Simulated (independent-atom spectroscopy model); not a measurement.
## Data sheet for Ta₅Si₃ from an independent-atom model

Density 13.027 g/cm³ (from a cell in the Crystallography Open Database); formula mass 989 g/mol; mass fractions Ta 91.5 %, Si 8.5 %.

**Photoelectron survey.** Simulated without chemical shifts from Dirac-Slater cross sections, dipole angular factors and TPP-2M paths; analyser transmission is flat. The TPP-2M gap parameter is set to 0, which shortens the paths if the solid is an insulator. At this photon energy non-dipole terms are ignored and TPP-2M is extrapolated. Listed are full shells bound by more than 14 eV, with kinetic energy above 150 eV and area above 1 % of the strongest (a doublet is listed only if both partners pass the cuts on binding and kinetic energy, and then whole if its stronger partner passes 1 %); Auger lines and the 2s levels of N, O and F are left out, and shallow levels are bands in real solids.

Conditions: photon energy 2984.3 eV, 54.7° between source and analyser.

```
binding energy (eV)  assignment  relative intensity
               21.6    Ta 4f7/2                 6.4
               23.5    Ta 4f5/2                 5.1
               32.7    Ta 5p3/2                 3.3
               42.2    Ta 5p1/2                 1.7
               69.7       Ta 5s                 1.7
              149.7       Si 2s                 1.6
              226.4    Ta 4d5/2                27.9
              237.9    Ta 4d3/2                20.0
              400.9    Ta 4p3/2                21.1
              463.4    Ta 4p1/2                10.2
              563.4       Ta 4s                 8.0
             1735.0    Ta 3d5/2               100.0
             1793.0    Ta 3d3/2                68.7
             1839.0       Si 1s                13.8
             2194.0    Ta 3p3/2                35.8
             2469.0    Ta 3p1/2                11.7
             2708.0       Ta 3s                 5.4
```

**Photon attenuation.** Calculated by the mixture rule from the Elam, Ravel and Sieber tables (narrow beam).

```
hν (keV)  μ/ρ (cm²/g)  half-value layer (mm)  photo (%)  coherent (%)  incoherent (%)
    1.77         2081               0.000256       99.5           0.5             0.0
    3.28         1423               0.000374       99.4           0.6             0.0
      10        220.5                0.00241       98.1           1.8             0.0
    16.1        102.6                0.00518       97.6           2.3             0.1
   17.48        82.82                0.00642       97.3           2.6             0.1
   59.54        3.357                  0.158       85.4          11.5             3.2
   122.1        2.375                  0.224       90.8           4.9             4.4
     150        1.413                  0.377       87.2           5.7             7.1
     300       0.2973                   1.79       64.0           7.6            28.4
   661.7      0.09483                   5.61       28.6           5.3            66.1
```

**X-ray fluorescence.** Simulated primary fluorescence of a thick homogeneous sample (Sherman equation, xraylib cascade cross sections); no secondary enhancement or detector response. Only a fixed set of main lines is modelled (Kα, Kβ; from Sc Lℓ, Lη, Lα, Lβ1-4,6,15, Lγ1-3; from Gd Mα and Mβ, which are rough), and Siegbahn partners within 80 eV are merged at their weighted mean. Lines under 1 keV or 0.3 % are left out.

Conditions: 40 keV photons, incidence 45°, take-off 45° from the surface.

```
energy (keV)  assignment  relative intensity  depth (μm)
       1.709    Ta Mα1,2                 2.8        0.48
       1.766       Ta Mβ                0.55        0.27
       7.173       Ta Lℓ                 3.4         2.5
       8.140    Ta Lα1,2               100.0         3.4
       8.428       Ta Lη                 1.9         3.7
       9.213      Ta Lβ4                25.5         4.6
       9.316      Ta Lβ6                 1.5         4.7
       9.343      Ta Lβ1                91.6         4.8
       9.488      Ta Lβ3                34.7         4.9
       9.651   Ta Lβ2,15                26.2         5.1
      10.895      Ta Lγ1                10.4         2.9
      11.251    Ta Lγ2,3                 7.5         2.4
```

The depth is the 1/e sampling depth of each line in this geometry.

**X-ray optical constants.** Computed refractive index n = 1 − δ + iβ (Henke tables, independent atoms, no near-edge structure). The attenuation length counts photoabsorption alone, and no critical angle is given where β exceeds 0.3 δ.

```csv
hν (eV),δ,β,attenuation length (μm),critical angle (°)
91.84,3.148e-02,2.544e-02,0.0422,–
183.3,1.362e-02,1.860e-02,0.0289,–
296,8.629e-03,8.771e-03,0.0380,–
430,5.622e-03,4.209e-03,0.0545,–
2293.2,3.271e-04,1.773e-04,0.243,–
6403.8,5.169e-05,5.414e-06,2.85,0.583
8047.8,3.211e-05,2.394e-06,5.12,0.459
11000,1.649e-05,1.957e-06,4.58,0.329
12398.4,1.375e-05,1.991e-06,4.00,0.301
18300,6.613e-06,5.002e-07,10.8,0.208
```

The total electron density is 3.23 per Å³.
